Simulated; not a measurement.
Crystal: NbTe2.

```
Te Nb
1.0
     3.72046    0.00000    0.00000
    -1.86023    3.22202    0.00000
     0.00000    0.00000    7.14827
Te Nb
2 1
Direct
  0.33333 0.66667 0.25437
  0.66667 0.33333 0.74563
  0.00000 0.00000 0.00000
```

Measurements of this composition are mostly on another form, of space group No. 12.

- Program: an electronic-structure code
- Task: relaxation of cell and atoms
- Functional: r2SCAN
- Dispersion: D3(BJ)
- Potentials or basis: built-in PAW
- Cutoff: 500 eV (not typed: the program's choice for these potentials)
- k mesh: 8 × 8 × 4
- Occupations: fermi-dirac, width 0.05 eV
- Spin: no spin polarisation

At the start: volume 28.56 Å³/atom.

How do energy, volume and symmetry change on relaxing?

It ends after 6 steps and the volume is 26.78 Å³/atom (-6.2 %); space group P-3m1 (No. 164, to 0.05 Å).

The path:
```tsv
step	energy change (eV)	largest force (eV/Å)	volume (Å³)
1	0.0000	0.0740	85.69
2	-0.0248	0.0955	82.42
3	-0.0317	0.0352	79.86
4	-0.0317	0.0664	80.22
5	-0.0323	0.0024	80.34
6	-0.0313	0.0023	80.34
```

Final structure:
```
CELL_PARAMETERS angstrom
3.68386 0.00000 0.00000
-1.84193 3.19031 0.00000
0.00000 0.00000 6.83550
ATOMIC_POSITIONS crystal
Te 0.33333 0.66667 0.26541
Te 0.66667 0.33333 0.73459
Nb 0.00000 0.00000 0.00000
```

Caveat: the plane-wave basis is chosen anew once the cell has moved, so the energies of steps on either side of that aren't comparable; the PAW data sets come from PBE, with cores solved anew for the run's functional, which leaves a small shift of forces and pressure; the dispersion damping was fitted for another functional or another form of the correction.

Run time: the r2SCAN+D3(BJ) cell relaxation behind this (3 atoms in its input) needed 49 s (wall time) on 2 threads of Arm Neoverse V1, with a peak memory of 0.59 GiB. Command: `dft run input.yaml --threads 2 --pin off --max-ram 5632MiB --backend cpu --events-out ev --progress --plain --runs-dir out`. The host was shared, so the time is rough. The program was a development build.
